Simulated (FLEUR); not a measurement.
# ZrN: equation of state with PBE

The system is ZrN.

```xyz
4
Lattice="3.2090 0.0000 0.0000 -1.6045 2.7791 0.0000 0.0000 0.0000 5.5169" Properties=species:S:1:pos:R:3 pbc="T T T"
Zr    0.0000    1.8527    1.4053
Zr    1.6045    0.9264    4.1116
N     0.0000    0.0000    2.7585
N     0.0000    0.0000    0.0000
```

The cell comes from a database or a generator and needn't be the stable form of this composition.

* Program: FLEUR MaX-R8.1 (later development tree)
* Task: equation of state
* Functional: PBE
* Potentials or basis: all-electron
* Basis: FLAPW
* Kmax: 4.71 1/bohr
* k mesh: 10 × 10 × 5
* Occupations: fermi-dirac, width 0.05 eV
* Spin: no spin polarisation
* Gmax: 14.6 1/bohr
* Muffin-tin radii: Zr 2.36, N 1.53 bohr
* lmax: Zr 10, N 8
* Local orbitals a species: Zr 5, N 3

```json
{
  "Equilibrium volume": "12.13 Å³/atom",
  "Bulk modulus at fixed shape and positions": "245 GPa",
  "Pressure derivative of the bulk modulus": "4.3"
}
```

Energy against volume, from the lowest point:
```csv
volume (Å³/atom),energy (meV/atom)
11.562,21.64
11.808,6.44
12.054,0.00
12.300,1.49
12.546,10.00
12.792,24.93
13.038,45.58
```

Caveat: the cell was scaled at fixed shape and fractional positions, which overstates the stiffness of a crystal with free parameters, most of all of layers and chains.
